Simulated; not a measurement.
# NiH: uniaxial strain along a

The task here is to estimate one member of a computed series from the others.

Computed with an electronic-structure code (DFT PBE, scalar-relativistic, plane waves, PAW, unless a step's input says otherwise).

3 further runs of the same task are left out: 3 set aside as unsound or not needed.

## Starting point

Symmetry: Fm-3m, No. 225, cubic system. The conventional cell has a = 3.722 Å, b = 3.722 Å, c = 3.722 Å, α = 90.00°, β = 90.00°, γ = 90.00°. Ni (site symmetry m-3m) is surrounded by 6 H at 1.86 Å. H (site symmetry m-3m) has 6 Ni at 1.86 Å as nearest neighbours.

Coordinates:

```cif
data_structure
_symmetry_space_group_name_H-M 'P 1'
_symmetry_Int_Tables_number 1
_cell_length_a 2.6318
_cell_length_b 2.6318
_cell_length_c 3.7220
_cell_angle_alpha 90.000
_cell_angle_beta 90.000
_cell_angle_gamma 90.000
_cell_volume 25.78
loop_
_atom_site_label
_atom_site_type_symbol
_atom_site_fract_x
_atom_site_fract_y
_atom_site_fract_z
_atom_site_occupancy
Ni1 Ni 0.00000 0.00000 0.00000 1
Ni2 Ni 0.50000 0.50000 0.50000 1
H1 H 0.50000 0.50000 0.00000 1
H2 H 0.00000 0.00000 0.50000 1
```

It goes back to an entry of the Materials Project, which need not be the stable form.

The first run:

File input.yaml:

```yaml
crystal:
  lattice:
    - [1.8609933599, 1.8609933599, 0.0]
    - [-1.8609933599, 1.8609933599, 0.0]
    - [0.0, 0.0, 3.7219867198]
  atoms:
    - { symbol: Ni, position: [0.0, 0.0, 0.0] }
    - { symbol: Ni, position: [0.5, 0.5, 0.5] }
    - { symbol: H, position: [0.5, 0.5, 0.0] }
    - { symbol: H, position: [0.0, 0.0, 0.5] }
basis:
  ecutwfc: 420
kpoints:
  mp_grid: { grid: [16, 16, 12] }
hamiltonian:
  xc: pbe
scf:
  occupations: { method: gaussian, width: 0.1 }
output:
  forces: true
  stress: true
  eigenvalues: true
```

Among the steps run: Zero strain; The cell strained by -1.5 %; At +1.5 %; At -3.0 %; The cell strained by +3.0 %; The cell strained by -4.5 %; Strain +4.5 %.

One of the session's tables, all rows but one given; the rest of the session is left out.

Lengths are those of the vectors of the cell that was run; stresses in GPa:

| strain (%) | ΔE (meV/atom) | a (Å) | b (Å) | c (Å) |
| --- | --- | --- | --- | --- |
| -4.5 | 9.5 | 2.513 | 2.660 | 3.798 |
| -3.0 | 4.0 | 2.553 | 2.650 | 3.773 |
| -1.5 | 0.9 | 2.592 | 2.641 | 3.749 |
| +0.0 | 0.0 | 2.632 | 2.632 | 3.722 |
| +1.5 | ? | ? | ? | ? |
| +3.0 | 2.9 | 2.711 | 2.617 | 3.669 |
| +4.5 | 6.2 | 2.750 | 2.610 | 3.642 |

Q: Estimate the row for strain (%) = +1.5 from the others.

Worked estimate for «ΔE (meV/atom)». A straight line through the neighbours (0.0, 0.0) and (3.0, 2.9) gives 0.0 + (2.9 − 0.0) × (1.5 − 0.0) / (3.0 − 0.0) = 1.4; a parabola fitted to 4 rows on both sides gives 0.7.

**Answer.** ΔE (meV/atom): 0.8; a (Å): 2.671; b (Å): 2.624; c (Å): 3.696. In «ΔE (meV/atom)» the line misses by +0.6 and the parabola by -0.1.

ΔE is over the unstrained cell. Stress in GPa, positive in compression, on the Cartesian axes of the input. 

Caveats from the session: The final runs have no spin polarisation, so no magnetic state was tried and one may lie lower.

Wall-clock times: PBE single point (4 atoms), 7.6 s; PBE cell relaxation (7 runs, 2 to 4 atoms), 7.1 to 46 s each. They ran on one thread of Arm Neoverse V1 (where recorded). Each time covers all that its run computed. Some hosts were shared, so the times are rough. The program was a development build.
